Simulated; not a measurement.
CsLuS₂ (R-3m) from a database of computed structures, relaxed with r2SCAN. The symmetry is R-3m (No. 166, trigonal); a = 3.999 Å, c = 24.101 Å in the conventional setting, 27.81 Å³ an atom. Cs has 6 S at 3.46 Å; Lu has 6 S at 2.72 Å; S has 3 Lu at 2.72 Å and 3 Cs at 3.46 Å.

```yaml
crystal:
  lattice:
    - [1.99934, 1.15432, 8.03354]
    - [-1.99934, 1.15432, 8.03354]
    - [0.00000, -2.30864, 8.03354]
  atoms:
    - { symbol: Cs, position: [0.00000, 0.00000, 0.00000] }
    - { symbol: Lu, position: [0.50000, 0.50000, 0.50000] }
    - { symbol: S, position: [0.77378, 0.77378, 0.77378] }
    - { symbol: S, position: [0.22622, 0.22622, 0.22622] }
```

3 runs of a PAW code on this cell differ in the functional (and in the settings that go with it). Levels are in eV from each run's valence top; v1 is the last filled band, c1 the first empty one.

Run A, mean stress 0.0 GPa (compression positive):

| point | v4 | v3 | v2 | v1 | c1 | c2 |
| --- | --- | --- | --- | --- | --- | --- |
| Γ | -1.73 | -0.12 | 0.00 | 0.00 | 3.31 | 4.18 |
| T | -1.70 | -0.81 | -0.08 | -0.08 | 3.64 | 4.26 |
| H₂ | -2.21 | -1.42 | -1.27 | -1.19 | 4.13 | 5.13 |
| L | -1.44 | -1.23 | -1.21 | -0.96 | 3.17 | 3.50 |
| S₀ | -2.20 | -1.42 | -1.30 | -1.15 | 4.14 | 5.15 |
| F | -1.75 | -1.54 | -0.84 | -0.71 | 2.43 | 4.55 |

Run B, mean stress +0.8 GPa (compression positive):

| point | v4 | v3 | v2 | v1 | c1 | c2 |
| --- | --- | --- | --- | --- | --- | --- |
| Γ | -1.70 | -0.13 | 0.00 | 0.00 | 2.81 | 3.65 |
| T | -1.67 | -0.87 | -0.08 | -0.08 | 3.20 | 3.76 |
| H₂ | -2.17 | -1.40 | -1.25 | -1.16 | 3.71 | 4.66 |
| L | -1.41 | -1.22 | -1.22 | -0.93 | 2.75 | 3.14 |
| S₀ | -2.16 | -1.40 | -1.29 | -1.13 | 3.72 | 4.66 |
| F | -1.74 | -1.51 | -0.80 | -0.70 | 2.06 | 4.07 |

Run C, mean stress -3.7 GPa (compression positive):

| point | v4 | v3 | v2 | v1 | c1 | c2 |
| --- | --- | --- | --- | --- | --- | --- |
| Γ | -1.74 | -0.14 | 0.00 | 0.00 | 2.48 | 3.40 |
| T | -1.70 | -0.96 | -0.08 | -0.08 | 2.93 | 3.51 |
| H₂ | -2.22 | -1.44 | -1.28 | -1.19 | 3.49 | 4.46 |
| L | -1.44 | -1.26 | -1.26 | -0.95 | 2.55 | 2.90 |
| S₀ | -2.21 | -1.43 | -1.32 | -1.15 | 3.50 | 4.47 |
| F | -1.80 | -1.55 | -0.81 | -0.71 | 1.83 | 3.83 |

Task: Match the runs to LDA, PBE, r2SCAN.

Result: A is r2SCAN, B is PBE, C is LDA. In order of the gap: LDA 1.83, PBE 2.06, r2SCAN 2.43 eV. The stress vanishes for r2SCAN, which relaxed the cell.

The values are computed, spin-unpolarised, and not measurements.

Spin-orbit coupling is left out.

Wall time of the runs with 4 atoms in the input: LDA single point, 17 s; PBE band structure, 19 s; PBE relaxation, 26 s; r2SCAN single point, 32 s; r2SCAN relaxation, 64 s. They ran on 2 threads of Arm Neoverse N1. Launch command: `dft run input.yaml --threads 2 --pin off --max-ram 2211MiB --backend cpu --events-out ev --progress --plain --runs-dir out`. The times give a sense of scale, and aren't a controlled comparison. The hosts were shared, so the times are rough. The program was a development build.
